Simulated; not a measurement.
**LiAg: strain energy, fitted**

LiAg, Pm-3m, a = 3.180 Å. The structure is a Materials Project entry; whether it is the stable form wasn't checked. The program: PBE, PAW, 420 eV, Γ-centred 14×14×14 mesh on 2 atoms, Gaussian smearing 0.10 eV; no spin polarisation. Series: equal strain along all axes, cell held, atoms fixed by symmetry; x is the strain in per cent. y is the free energy over the unstrained cell, V0 = 16.072 Å³/atom.

```
x (%) y (meV/atom)
 -4.5             ?
 -3.0         18.28
 -1.5          4.23
  0.0          0.00
  1.5          4.13
  3.0         15.34
  4.5         32.53
```

Q: Fit y = c2 x² + c3 x³ to the other rows, turn c2 into a modulus, and predict the missing energy.

A: Least squares on the rows shown. y = 1.8623 x² − 0.056401 x³. In eV per unit strain² c2 is 18.62; the stiffness is B for this strain (E = 9/2 B V0 ε², shape held): 2 × 18.62 × 160.2 / (9 × 16.072) = 41 GPa. The unstrained cell keeps some stress along the strain, worth a slope of 0.12 meV/atom per %, which the form leaves out. At x = -4.5 the fit asked for gives 42.85 meV/atom. The run gave 43.93 meV/atom, so the fit is 1.08 meV/atom too low, 2.5 % of the span of the series, against an rms of 0.10 meV/atom on the fitted rows. The row lies outside the fitted range. With a term in x⁴ added, a fit to the same known rows predicts 42.41 meV/atom, further off still.

Time and hardware: 7 of the runs behind this (PBE single point; inputs of 2 atoms) needed 2.9 to 3.2 s of wall time each (median 3.1 s), on one thread (processor not recorded). The program was a development build.
